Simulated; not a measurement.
The elements of this relaxed crystal are hidden behind letters.

```
lattice vectors (Å)
   3.2591    0.0000    0.0000
  -1.6295    2.8224    0.0000
   0.0000    0.0000    6.4644
fractional positions
X 0.0000 0.0000 0.0000
X 0.0000 0.0000 0.5000
Z 0.3333 0.6667 0.2500
Z 0.6667 0.3333 0.7500
```

Computed with DFT PBE, scalar-relativistic, plane waves, PAW. Settings of the last relaxation (4-atom cell): 420 eV, 18×18×8 k points, Gaussian smearing of 0.10 eV, no spin polarisation.

* Space group: P6_3/mmc (No. 194)
* Conventional cell: a = 3.259 Å, c = 6.464 Å
* Volume per atom: 14.87 Å³
* Density: 4.46 g/cm³
* Formation energy: −1.44 eV/atom
* Gap on the 18×18×8 mesh of the 4-atom cell: 0 eV (a metal)

Energies are uncorrected and count from the elements' standard states at the same level.

Question: X is a d-block element of period 4 and Z is a p-block element of period 3. Which elements are they?

Answer: X = Ti, Z = S, so the formula is TiS. Density times volume gives a mean mass of 4.46 × 14.87/1.6605 = 39.9 u per atom, and this set has 40.0 u. Ti has 6 S at 2.48 Å; S has 6 Ti at 2.48 Å. Other sets within the hints have nearly the same mass, so mass alone doesn't settle it; this one was computed.

Symmetry constrained the relaxation, so the result can be a saddle point. Another cell of TiS relaxed alike, in P-6m2 (a Materials Project cell), lies 49 meV/atom lower, so this cell isn't the stable form at this level.

Wall-clock times, where recorded: PBE single point (4 atoms), 9.1 s; PBE cell relaxation (2 runs, 2 to 4 atoms), 58 to 92 s each. They ran on one thread of Intel Xeon at 2.7 GHz. Launch command: `dft run input.yaml --threads 1 --pin off --max-ram 2560MiB --backend cpu --events-out ev --progress --plain --runs-dir out`. The times give a sense of scale, and aren't a controlled comparison. The hosts were shared, and the program was a development build.
